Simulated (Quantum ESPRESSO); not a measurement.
## CuCl under changes of volume

One of the cells (21.250 Å³/atom); the others are scaled copies at fixed shape and fractional positions:

```
CELL_PARAMETERS angstrom
3.91000 0.00000 0.00000
-1.95500 3.38616 0.00000
0.00000 0.00000 6.42000
ATOMIC_POSITIONS crystal
Cu 0.66667 0.33333 0.50000
Cu 0.33333 0.66667 0.00000
Cl 0.66667 0.33333 0.88500
Cl 0.33333 0.66667 0.38500
```

```yaml
Program: Quantum ESPRESSO 7.5
Functional: LDA
Potentials_or_basis: GBRV 1.5 LDA
Cutoff: 762 eV
Density_cutoff: 6095 eV
k_mesh: 8 × 8 × 4
Occupations: fermi-dirac, width 0.05 eV
Spin: no spin polarisation
```

| volume (Å³/atom) | energy over the lowest point (meV/atom) | pressure (GPa) | gap on the mesh (eV) |
| --- | --- | --- | --- |
| 19.975 | 0.00 | -6.6 | 0.39 |
| 20.400 | 17.87 | -7.3 | 0.35 |
| 20.825 | 37.63 | -7.9 | 0.32 |
| 21.250 | 59.01 | -8.5 | 0.29 |
| 21.675 | 81.76 | -9.0 | 0.26 |
| 22.100 | 105.68 | -9.4 | 0.24 |
| 22.525 | ? | ? | ? |

Q: What does the run at 22.525 Å³/atom give?

A: Energy over the lowest point 130.58 meV/atom; pressure -9.7 GPa; gap on the mesh 0.21 eV.

Worked out: A Birch-Murnaghan fit of order 3 (a polynomial in V^(-2/3)) to the other rows has no minimum within the range. It gives 130.58 meV/atom at 22.525 Å³/atom, against the run's 130.58, and -dE/dV = -9.6 GPa, against -9.7. A straight line through the other rows of the gap, of slope -1.49 eV per unit of ln V (its deformation potential), extrapolates to 0.21 eV, against the run's 0.21.

Energies are extrapolated to zero smearing.

Timing: 7 timed runs behind this (LDA single point; inputs of 4 atoms) needed 51 to 63 s of wall time each (median 55 s), on 2 MPI ranks of Intel Xeon Platinum 8488C (Sapphire Rapids). Launch command: `OMP_NUM_THREADS=1 mpirun -n 2 pw.x -nk 2 -in pw.in > pw.out`. The hosts were shared with other jobs.
